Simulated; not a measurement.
# Ga2AsP: tests of the settings

One table from this session's results is given with a row withheld; the runs are named, their logs left out.

Program: an electronic-structure code. Level of theory: DFT PBE, scalar-relativistic, plane waves, PAW. These are calculated values, not measurements.

## The structure to begin with

Symmetry: R3m, No. 160, trigonal system. The conventional cell has a = 3.930 Å, b = 3.930 Å, c = 19.252 Å, α = 90.00°, β = 90.00°, γ = 120.00°. Ga (site symmetry 3m) is surrounded by 3 P at 2.39 Å and 1 As at 2.45 Å. Ga (site symmetry 3m) is surrounded by 1 P at 2.36 Å and 3 As at 2.42 Å. P (site symmetry 3m) has 4 Ga at 2.36 to 2.39 Å as nearest neighbours. As (site symmetry 3m) is surrounded by 4 Ga at 2.42 to 2.45 Å.

Structure file:

```
Ga P As
1.0
     1.96511    1.13456    6.41726
    -1.96511    1.13456    6.41726
     0.00000   -2.26911    6.41726
Ga P As
2 1 1
Direct
  0.99756 0.99756 0.99756
  0.50249 0.50249 0.50249
  0.62502 0.62502 0.62502
  0.12493 0.12493 0.12493
```

Source of the structure: the Materials Project (structure only). It is taken as it stands there.

Set-up of the first run:

File input.yaml:

```yaml
crystal:
  lattice:
    - [1.965109438, 1.134556463, 6.4172648725]
    - [-1.965109438, 1.134556463, 6.4172648725]
    - [0.0, -2.2691129261, 6.4172648725]
  atoms:
    - { symbol: Ga, position: [0.9975557, 0.9975557, 0.9975557] }
    - { symbol: Ga, position: [0.50249104, 0.50249104, 0.50249104] }
    - { symbol: P, position: [0.62501978, 0.62501978, 0.62501978] }
    - { symbol: As, position: [0.12493347, 0.12493347, 0.12493347] }
basis:
  ecutwfc: 420
kpoints:
  mp_grid: { grid: [6, 6, 6] }
hamiltonian:
  xc: pbe
scf:
  occupations: { method: gaussian, width: 0.1 }
output:
  forces: true
  stress: true
  eigenvalues: true
```

Run with:

```bash
$ dft run input.yaml --threads 1 --pin off --max-ram 2560MiB --backend cpu --events-out ev --progress --plain --runs-dir out
```

Steps of the session up to this table: Probe: one point at the start; The base run, for reference; Plane-wave cutoff: 150 eV; Plane-wave cutoff set to 200 eV; Plane-wave cutoff set to 250 eV; Plane-wave cutoff: 300 eV; Plane-wave cutoff set to 350 eV; Plane-wave cutoff set to 380 eV; Plane-wave cutoff: 460 eV; Plane-wave cutoff: 520 eV; Plane-wave cutoff: 600 eV; Plane-wave cutoff set to 700 eV; Plane-wave cutoff set to 850 eV.

One table of the session follows, with a row left open; its other results are not shown here.

It belongs to the step «What the plane-wave cutoff changes». 

```
cutoff (eV)  ΔE (meV/atom)  pressure (GPa)  largest change of a force component (eV/Å)  gap on the mesh (eV)
        150          24767           -6.03                                       0.674                 0.282
        200           5420            1.45                                       0.040                 0.880
        250            840            3.47                                       0.043                 1.009
        300           86.2            2.65                                       0.005                 1.004
        350           7.70            2.70                                       0.001                 0.997
        380           2.50            2.68                                       0.001                 0.997
        420           1.18            2.66                                       0.000                 0.997
        460           0.60            2.66                                       0.000                 0.997
        520           0.17            2.66                                       0.000                 0.997
        600           0.06            2.66                                       0.000                 0.998
        700              ?               ?                                           ?                     ?
        850           0.00            2.66                                       0.000                 0.997
```

**Question.** Estimate the row for cutoff (eV) = 700.

Worked estimate for «ΔE (meV/atom)». A straight line through the neighbours (600, 0.06) and (850, 0.00) gives 0.06 + (0.00 − 0.06) × (700 − 600) / (850 − 600) = 0.04; a parabola fitted to 3 rows on both sides gives -0.02.

As computed: ΔE (meV/atom): 0.03; pressure (GPa): 2.66; largest change of a force component (eV/Å): 0.000; gap on the mesh (eV): 0.997. In «ΔE (meV/atom)» the line misses by +0.01 and the parabola by -0.05.

To keep in mind: The settings are coarse, so take the values as rough. Warnings in the runs' records: cutoff below recommended.

Cost: 13 of the runs behind this (PBE single point; inputs of 4 atoms) needed 4.1 to 79 s of wall time each (median 10 s), on one thread of AMD EPYC 9R45 (Zen 5) or Arm Neoverse V1. The hosts were shared, so the times are rough. The program was a development build.
